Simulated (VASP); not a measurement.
The system is Te2Pd (Merenskyite).

```
CELL_PARAMETERS angstrom
3.99213 0.00000 0.00000
-1.99606 3.45729 0.00000
0.00000 0.00000 5.05201
ATOMIC_POSITIONS crystal
Te 0.33333 0.66667 0.26665
Te 0.66667 0.33333 0.73335
Pd 0.00000 0.00000 0.00000
```

The cell isn't the ideal one: a relaxed cell with its volume scaled by 0.94.

```yaml
Program: VASP 6.6.1
Task: relaxation of shape and atoms at fixed volume
Functional: rev-vdW-DF2
Potentials_or_basis: VASP PAW PBE potentials, release 64 (Te, Pd)
Cutoff: 600 eV
k_mesh: 12 × 12 × 7
Occupations: methfessel-paxton, width 0.1 eV
Spin: no spin polarisation
```

At the start: pressure 6.2 GPa; volume 23.24 Å³/atom.

Q: Where does the relaxation end?

A: Over 4 steps the energy falls by 7.0 meV/atom; space group P-3m1 (No. 164, to 0.05 Å).

Step by step:
| step | energy change (eV) | largest force (eV/Å) | pressure (GPa) |
| --- | --- | --- | --- |
| 1 | 0.0000 | 0.4312 | 6.20 |
| 2 | -0.0156 | 0.2213 | 5.37 |
| 3 | -0.0210 | 0.0333 | 4.55 |
| 4 | -0.0211 | 0.0001 | 4.64 |

Final structure:
```
Te Pd
1.0
     4.01409    0.00000    0.00000
    -2.00705    3.47630    0.00000
     0.00000    0.00000    4.99688
Te Pd
2 1
Direct
  0.33333 0.66667 0.27500
  0.66667 0.33333 0.72500
  0.00000 0.00000 0.00000
```

Caveat: the PAW data sets were made with another functional, which shifts forces and pressure a little.

Time and hardware: a run of the rev-vdW-DF2 relaxation behind this (3 atoms in its input) needed 14 min on one MPI rank of AMD EPYC 7571. The command was `mpirun -np 1 vasp_std > vasp.out`. The host was shared, so the time is rough.
